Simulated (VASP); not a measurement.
InAs: relaxation of cell and atoms with optPBE-vdW

Crystal: InAs.

```
CELL_PARAMETERS angstrom
4.31140 0.00000 0.00000
-2.15570 3.73378 0.00000
0.00000 0.00000 7.08879
ATOMIC_POSITIONS crystal
In 0.33333 0.66667 0.00059
In 0.66667 0.33333 0.50059
As 0.33333 0.66667 0.37491
As 0.66667 0.33333 0.87491
```

Measurements of this composition are mostly on another form, of space group No. 216.

- Program: VASP 6.6.1
- Task: relaxation of cell and atoms
- Functional: optPBE-vdW
- Potentials or basis: VASP PAW PBE potentials, release 64 (In_d, As)
- Cutoff: 600 eV
- k mesh: 7 × 7 × 4
- Occupations: fermi-dirac, width 0.05 eV
- Spin: no spin polarisation
- Further INCAR settings: ALGO = Fast; EDIFF = 1e-06; IBRION = 2; EDIFFG = -0.005; NSW = 40; ISIF = 3

```yaml
Relaxed_volume: 30.05 Å³/atom
Relaxed_cell: a = 4.385 Å, b = 4.385 Å, c = 7.217 Å, α = 90.00°, β = 90.00°, γ = 120.00°
Space_group_after_relaxing_to_0.05_Å: P6_3mc (No. 186)
Energy_gained_by_relaxing: 12.5 meV/atom
Ionic_steps: 7
Pressure_after_relaxing: 0.0 GPa
Band_gap_on_the_k_mesh: none (metal or under the smearing width)
```

Step by step:
| step | energy change (eV) | largest force (eV/Å) | pressure (GPa) | volume (Å³) |
| --- | --- | --- | --- | --- |
| 1 | 0.0000 | 0.0205 | 2.78 | 114.11 |
| 2 | -0.0441 | 0.0062 | -0.62 | 122.49 |
| 3 | -0.0501 | 0.0019 | -0.06 | 120.30 |
| 4 | -0.0501 | 0.0025 | 0.05 | 120.15 |
| 5 | -0.0501 | 0.0002 | 0.03 | 120.15 |
| 6 | -0.0501 | 0.0018 | 0.04 | 120.15 |
| 7 | -0.0501 | 0.0009 | 0.02 | 120.20 |

Final structure:
```
In As
1.0
     4.38542    0.00000    0.00000
    -2.19271    3.79788    0.00000
     0.00000    0.00000    7.21668
In As
2 2
Direct
  0.33333 0.66667 0.00071
  0.66667 0.33333 0.50071
  0.33333 0.66667 0.37479
  0.66667 0.33333 0.87479
```

Levels at points of the mesh, in eV from the Fermi level:
```
           k point  band 16  band 17  band 18  band 19  band 20  band 21
(0.00, 0.00, 0.00)    -0.71    -0.13    -0.03    -0.03     0.54     3.67
(0.00, 0.00, 0.50)    -0.54    -0.54    -0.54     1.02     1.02     4.29
```

Run time: 11 min on 1 thread of Intel(R) Xeon(R) Platinum 8488C (Sapphire Rapids), with other jobs on the host, peak memory 0.7 GiB.

Caveat: the PAW data sets were made with another functional, which shifts forces and pressure a little; this crystal is a semiconductor, whose small gap the functional closes, so the metal is an error of the method.
